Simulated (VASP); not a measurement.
Here is a VASP 6.6.1 calculation.

File INCAR:

```
  PREC = Accurate
  ENCUT = 520
  EDIFF = 1E-6
  ISMEAR = 0
  SIGMA = 0.1
  LREAL = F
  LASPH = T
  NELM = 100
  ALGO = Fast
  ISIF = 2
  LWAVE = F
  LCHARG = T
  GGA = PE
  LELF = T
  LVHAR = T
  NBANDS = 11
```

KPOINTS

```
regular mesh
0
Gamma
  18 18 10
```

File POSCAR:

```
Si
1.0
    2.3762754064      0.0000000000      0.0000000000
   -1.1881377032      2.0579148683      0.0000000000
    0.0000000000      0.0000000000      4.0624642444
Si
2
Direct
    0.3333333333      0.6666666667      0.2500000000
    0.6666666667      0.3333333333      0.7500000000
```

Potentials or basis: VASP PAW PBE potentials, release 64 (Si).

The run is started by

```bash
$ cat potpaw_PBE.64/Si/POTCAR > POTCAR
$ mpirun -np 1 vasp_std > vasp.out
```

(1) Estimate the band gap on the k mesh.

(2) Estimate the pressure.

Answers

(1) none (metal or under the smearing width).

(2) 74.5 GPa.

Caveat: the pressure on the cell as given is tens of GPa.

Run time: the PBE single point behind this (2 atoms in its input) took 17 s of wall time on one MPI rank of Intel Xeon 6975P-C (Granite Rapids). The host was shared with other jobs, which can slow a run.
